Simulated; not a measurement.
# Ti2H2Pd: what symmetry allows forces and stress to be

```xyz
5
Lattice="-1.4643 1.4258 6.2306 1.4175 -1.5192 6.2413 1.4727 1.5276 -6.2519" Properties=species:S:1:pos:R:3 pbc="T T T"
Ti   -0.0220   -0.0927    8.0804
Ti   -0.0247   -0.0007    4.3915
H    -0.0069    0.0134    2.2869
H    -0.0398   -0.1068   10.1850
Pd    0.0000    0.0000    0.0000
```

All numbers below come from DFT PBE, scalar-relativistic, plane waves, PAW.

Settings: cutoff 420 eV, Γ-centred mesh 12×12×14 on the computed 5-atom cell, Gaussian smearing of 0.10 eV; no spin polarisation.

This distorted cell has space group P-1, with 2 operations.

Without a calculation: in which directions can each atom feel a force?

A force must be left unchanged by every operation that keeps its atom in place, so it lies in the space that those operations leave fixed. Atoms that the group maps onto each other feel forces of one size.
| atom | site symmetry | operations at the site | equivalent to atom | allowed force (Cartesian) |
| --- | --- | --- | --- | --- |
| Ti1 | 1 | 1 | 1 | any direction |
| Ti2 | 1 | 1 | 1 | any direction |
| H3 | 1 | 1 | 3 | any direction |
| H4 | 1 | 1 | 3 | any direction |
| Pd5 | -1 | 2 | 5 | none |

That leaves 6 independent force components of 15. A relaxation in this cell that keeps the symmetry moves the atoms in these directions alone.

And the stress tensor?

It must be invariant under the point group, which leaves 6 independent components.

Do the computed values obey this?

Yes. Forces (eV/Å):
```
Ti1 -0.031  0.255  1.405
Ti2  0.031 -0.255 -1.405
H3   0.006 -0.112  0.268
H4  -0.006  0.112 -0.268
Pd5  0.000  0.000  0.000
```

Stress (GPa, compression positive, xx yy zz yz xz xy): -4.08 -5.70 -3.03 1.66 0.39 -0.35. The program imposes the same operations on density, forces and stress, so this confirms the analysis and is no independent test of the calculation.

Time and hardware: the PBE single point behind this (5 atoms in its input) took 65 s (wall time) on one thread (processor not recorded). The program was a development build.
